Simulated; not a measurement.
Runs of the program on NaYbSe2. Symmetry: R-3m, No. 166, trigonal system. Conventional cell: a = 4.057 Å, b = 4.057 Å, c = 20.772 Å, α = 90.00°, β = 90.00°, γ = 120.00°. Around Yb (site symmetry -3m) lie 6 Se at 2.82 Å. Se (site symmetry 3m) is surrounded by 3 Yb at 2.82 Å and 3 Na at 3.01 Å. Around Na (site symmetry -3m) lie 6 Se at 3.01 Å.

```tsv
task	level	spin	cell	k mesh	atoms under strain	points for each segment of the path	gap on the mesh (eV)	pressure (GPa)	moment (μB)	largest force (eV/Å)
elastic constants	LDA	collinear, ferromagnetic start	as given	6 × 6 × 6	relaxed	-	none	-2.2	0.35	-
band structure	PBEsol	collinear, ferromagnetic start	as given	8 × 8 × 8	-	14	none	(b)	0.55	0.04
relaxation of cell and atoms	PBEsol	collinear, ferromagnetic start	relaxed	8 × 8 × 8	-	-	-	0.0	0.55	-
band structure	LDA	non-collinear, ferromagnetic start, SOC	as given	6 × 6 × 6	-	14	none	-2.5	0.20	(a)
```

Alike in all rows: potentials or basis built-in PAW; cutoff (eV) 420; smearing fermi-dirac 0.05 eV.

Estimate the missing entries.

(a) 0.07; (b) -0.3.

Caveats: without U or exact exchange the f levels are misplaced, which can close gaps and shift moments and volumes; the PAW data sets come from PBE, with cores solved anew for the run's functional, which leaves a small shift of forces and pressure; spin-orbit coupling is left out, which moves the levels of the heavy elements (some runs); elastic constants of metals need much finer meshes, so these are rough (some runs); the plane-wave basis is chosen anew once the cell has moved, so the energies of steps on either side of that aren't comparable (some runs); the thresholds are loose for stress (some runs).

A k mesh can miss the band edges, and rows without SOC leave out spin-orbit coupling on Se, Yb.

A gap of «none» marks a metal or a gap under the smearing width.

Runs at the PBE level aren't shown here.

Wall-clock times with 4 atoms in the input: PBEsol band structure, 46 s; PBEsol cell relaxation, 83 s; LDA elastic-constant run, 4.7 min; LDA band structure with spin-orbit coupling, 4.8 min. They ran on 2 threads of Intel Xeon 6975P-C (Granite Rapids) or Intel Xeon Platinum 8259CL (Skylake/Cascade Lake). Launch command: `dft run input.yaml --threads 2 --pin off --max-ram 5632MiB --backend cpu --events-out ev --progress --plain --runs-dir out`. The times give a sense of scale, and aren't a controlled comparison. The hosts were shared with other jobs. The program was a development build.
